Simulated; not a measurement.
Predict the output of the script below (Python API).

`xc_hfzrcn.py`:
```python
# -*- coding: utf-8 -*-
'''Functional comparison for HfZrCN (totals differ with the potentials too).'''

from dataclasses import dataclass
import warnings

import dft as az
import numpy as np


@dataclass
class RunConfig:
    kspacing: float = 0.29
    smearing: str = 'Methfessel-Paxton'
    smearing_width: float = 0.1
    tolerance: float = 1e-10


settings = RunConfig()

warnings.simplefilter('ignore', az.DeckWarning)

vectors = np.array([
    [1.637607, 0.945473, 5.361625],
    [-1.637607, 0.945473, 5.361625],
    [0.0, -1.890946, 5.361625],
])
cell = (
    az.Lattice.of(vectors)
    .atom('Zr', (0.501299, 0.501299, 0.501299))
    .atom('Hf', (0.999043, 0.999043, 0.999043))
    .atom('C', (0.252059, 0.252059, 0.252059))
    .atom('N', (0.7476, 0.7476, 0.7476))
)

model = cell.calculation()
model = model.kpoints(spacing=settings.kspacing).occupations(settings.smearing, width=settings.smearing_width)
model = model.scf(tolerance=settings.tolerance).stress()

rows = []
for value in ['lda', 'pbesol', 'r2scan']:
    data = model.functional(value).run(threads=1, backend='cpu').report
    rows.append((value, data['free_energy_ev'] / len(data['lattice']['sites']), data['n_iterations'], sum(data['stress_gpa'][i][i] for i in range(3)) / 3, data['n_kpoints']))

print('  functional   F/atom (eV)    iterations       P (GPa)      k-points')
for row in rows:
    print(f'{str(row[0]):>12s}  {row[1]:12.5f}  {row[2]:12d}  {row[3]:12.3f}  {row[4]:12d}')
```

Running `python xc_hfzrcn.py` prints:
```text
  functional   F/atom (eV)    iterations       P (GPa)      k-points
         lda   -5044.29600             9       -12.739            65
      pbesol   -5089.43058             8        -7.712            65
      r2scan   -5142.68742            13        -2.775            65
```

From lowest to highest: LDA (-12.7 GPa), PBEsol (-7.7 GPa) and r2SCAN (-2.8 GPa). At a fixed cell a lower pressure usually means a smaller equilibrium volume, so LDA prefers the smallest cell and r2SCAN the largest.

Notes:
- No spin polarisation was allowed.
- For a metal this k-point mesh is coarse: on a finer one energies can move by several to tens of meV an atom and pressures by half a GPa or more, differences at one mesh by less.
- Pressure is positive in compression.
- Spin-orbit coupling, which matters for elements this heavy, is left out.
- This cell is a computed structure, which may not be the phase found in nature.
- Total energies of different functionals can't be compared; pressures, moments and gaps at this one structure can.
- Hardware and time: 43 s on 1 thread of Arm Neoverse V2, with other jobs on the host, peak memory 0.57 GiB.
